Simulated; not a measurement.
**SrLu2O4: do the settings matter for the field gradients?**

Cell: a Materials Project structure (computed, not necessarily an observed phase).

```cif
data_SrLu2O4
_symmetry_space_group_name_H-M 'Fd-3m:1'
_symmetry_Int_Tables_number 227
_cell_length_a 9.5470
_cell_length_b 9.5470
_cell_length_c 9.5470
_cell_angle_alpha 90.000
_cell_angle_beta 90.000
_cell_angle_gamma 90.000
loop_
_atom_site_label
_atom_site_type_symbol
_atom_site_symmetry_multiplicity
_atom_site_Wyckoff_symbol
_atom_site_fract_x
_atom_site_fract_y
_atom_site_fract_z
Sr Sr 8 b 0.0000 0.0000 0.5000
Lu Lu 16 c 0.3750 0.3750 0.1250
O O 32 e 0.3935 0.6065 0.1065
```

One atom of each set is listed; the run and its k-mesh use a cell of 14 atoms with edges of 6.75, 6.75, 6.75 Å.

Reference run. Method: Kohn–Sham DFT, PBE, plane waves and PAW, scalar-relativistic, 420 eV cutoff, Γ-centred 4×4×4 k-points, Fermi–Dirac smearing 0.02 eV.

Problem. The input is changed as follows: `accuracy`: not typed → high; `hamiltonian.xc`: pbe → revpbe; `scf.lower_state_search`: not typed → standard. What happens to V_zz (10²¹ V/m²) and η?

Solution. 

```csv
site,V_zz reference,η reference,V_zz changed,η changed
Lu,-22.3,0.00,-22.4,0.00
O,-2.06,0.00,-2.01,0.00
```

The largest change of V_zz is on Lu, from -22.3 to -22.4. In per cent, |V_zz| changes by +1 on Lu, -3 on O (all sites that start above 0.5). Sites without a gradient aren't listed. SCF iterations: 9 and 11.

On the reference run: At this cell the PBE pressure is 6 GPa, so with PBE the cell would grow if it were relaxed. The entry's cell may itself be off. The largest force is 0.6 eV/Å, so the atoms aren't at the calculated equilibrium and relaxing them would move these values. Without spin–orbit coupling the gradients at and beside Lu can be off by some per cent, at some sites by more.

Timing: of two timed runs behind this (inputs of 14 atoms), the shorter took 26 s of wall time and the longer 31 s, on one thread of Arm Neoverse V1. Launch command: `dft run input.yaml --threads 1 --pin off --max-ram 2560MiB --backend cpu --events-out ev --progress --plain --runs-dir out`. The hosts were shared with other jobs. The program was a development build.
